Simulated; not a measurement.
A plane-wave DFT run (scalar-relativistic PAW potentials unless the input names others): input and command.

```yaml
crystal:
  lattice:
    - [3.3057012125, 0.0, 0.0]
    - [-1.6528506062, 2.8628212273, 0.0]
    - [0.0, 0.0, 5.365373]
  atoms:
    - { symbol: Mg, position: [0.3333333333, 0.6666666667, 0.49674] }
    - { symbol: Zn, position: [0.6666666667, 0.3333333333, 0.003184] }
    - { symbol: O, position: [0.3333333333, 0.6666666667, 0.882732] }
    - { symbol: O, position: [0.6666666667, 0.3333333333, 0.389344] }
basis:
  ecutwfc: 420
kpoints:
  mp_grid: { grid: [9, 9, 6] }
hamiltonian:
  xc: pbesol
scf:
  occupations: { method: gaussian, width: 0.05 }
  convergence: { dr2_threshold: 1.0e-08 }
output:
  forces: true
  eigenvalues: true
  stress: true
```

```bash
dft run input.yaml --threads 1 --pin off --max-ram 1228MiB --backend cpu --events-out ev --progress --plain --runs-dir out
```

Abridged log:
```
Warning: output.stress: scf.convergence.dr2_threshold = 1e-8 eV is looser than the 4e-10 eV advised for a printed stress (1e-10 eV for each atom of the cell: 4). ...
Pseudopotentials: kind: paw
Pseudopotential: Mg, paw, valence charge 10, recommended cutoff 420 eV (normal)
Pseudopotential: Zn, paw, valence charge 12, recommended cutoff 420 eV (normal)
Pseudopotential: O, paw, valence charge 6, recommended cutoff 420 eV (normal)
Functional definition: PBEsol
Crystal: 4 atoms, lattice volume = 50.776 Å³
Basis set: ecut = 420 eV, 989 PW (Γ), exchange–correlation on 48×48×72 points (8 copies of the dense FFT grid, shifted against one another)
Bands: 21, of which v1, the nominal top of the filled ones, is band 17 counted from 1 (16 counted from 0)
Symmetry: 6 space group operations
Space group: P3m1 (ITA 156), of the structure as read, at distance tolerance 3.7e-5 Å
k-points: 62 of 486 (time reversal used)
Initial density: superposition of atomic densities (neutral atoms: chi_scale 0, normalization atom), corrected by the library's trained network
Initial wavefunctions: pseudopotential atomic-orbital guess
Functional: x = pbesol(κ = 0.804, μ = 0.12345679), c = pbesol(β = 0.046)
SCF iter   1: F=—  HF=-6317.706214 eV  |F-HF|=—  |Δ(HF+E_count)|=         —  Δρ=1.49e-2  dr2=9.68e-2  ethr=1.77e-3  ⟨swp⟩=6.0  Hψ=6325  notcnv=0
SCF iter   2: F=—  HF=-6317.680886 eV  |F-HF|=—  |Δ(HF+E_count)|=   2.53e-2  Δρ=2.68e-3  dr2=1.50e-3  ethr=2.85e-4  ⟨swp⟩=2.3  Hψ=2503  notcnv=0
SCF iter   3: F=—  HF=-6317.680625 eV  |F-HF|=—  |Δ(HF+E_count)|=   2.61e-4  Δρ=1.10e-3  dr2=5.06e-4  ethr=4.40e-6  ⟨swp⟩=2.2  Hψ=2155  notcnv=0
SCF iter   4: F=—  HF=-6317.680638 eV  |F-HF|=—  |Δ(HF+E_count)|=   1.33e-5  Δρ=4.00e-4  dr2=8.19e-5  ethr=1.49e-6  ⟨swp⟩=2.0  Hψ=2154  notcnv=0
SCF iter   5: F=—  HF=-6317.680703 eV  |F-HF|=—  |Δ(HF+E_count)|=   6.51e-5  Δρ=2.05e-4  dr2=1.54e-5  ethr=2.41e-7  ⟨swp⟩=2.0  Hψ=1984  notcnv=0
SCF iter   6: F=—  HF=-6317.680707 eV  |F-HF|=—  |Δ(HF+E_count)|=   4.26e-6  Δρ=4.54e-5  dr2=1.11e-6  ethr=4.52e-8  ⟨swp⟩=2.0  Hψ=1984  notcnv=0
SCF iter   7: F=—  HF=-6317.680706 eV  |F-HF|=—  |Δ(HF+E_count)|=   1.42e-6  Δρ=4.03e-5  dr2=5.74e-7  ethr=3.26e-9  ⟨swp⟩=2.0  Hψ=2108  notcnv=0
SCF iter   8: F=—  HF=-6317.680706 eV  |F-HF|=—  |Δ(HF+E_count)|=   1.22e-7  Δρ=7.18e-6  dr2=2.43e-8  ethr=1.69e-9  ⟨swp⟩=2.0  Hψ=1984  notcnv=0
SCF iter   9: F=-6317.680706 eV  HF=-6317.680706 eV  |F-HF|=8.68e-10  |Δ(HF+E_count)|=   4.20e-8  Δρ=1.40e-6  dr2=1.24e-9  ethr=2.94e-11  ⟨swp⟩=4.0  Hψ=4481  notcnv=0
SCF 1 converged in 9 iterations: F = -6317.680706 eV  dr2 = 1.24e-9
SCF converged after 9 iterations
Free energy (F): -6317.680706 eV
Harris-Foulkes:  -6317.680706 eV  (|F-HF|=8.68e-10)
Internal energy: -6317.680706 eV  (E = F + TS)
E sigma→0 (E₀):  -6317.680706 eV
Fermi energy:    6.102720 eV
--- Forces (eV/Å), atoms counted from 1 ---
  atom   1  Mg     0.00000000     0.00000000     0.14446285
  atom   2  Zn     0.00000000     0.00000000     0.21576118
  atom   3  O      0.00000000     0.00000000    -0.01708915
  atom   4  O      0.00000000     0.00000000    -0.34312139
--- Stress (GPa, compression-positive) ---
       -6.250283       0.000000       0.000000
        0.000000      -6.250283       0.000000
        0.000000       0.000000     -10.859597
  P = ⅓ Tr σ = -7.7867 GPa (-77.867 kbar)
```

Apart from outputs and empty bands, the input differs from a reference run on usual settings in scf.convergence.dr2_threshold: not typed → 1e-08. The reference, at the same geometry (not necessarily relaxed), gave pressure -7.79 GPa, largest force 0.343 eV/Å, gap on the mesh 1.51 eV. This run converged in 9 SCF iterations (reference: 8) with an energy at zero smearing within 0.01 meV/atom of the reference's, pressure -7.79 GPa, largest force 0.343 eV/Å, gap on the mesh 1.51 eV.

Time and hardware: 3 timed runs behind this (inputs of 4 atoms) took 5 to 5.1 s of wall time each, on one thread (processor not recorded). The program was a development build.
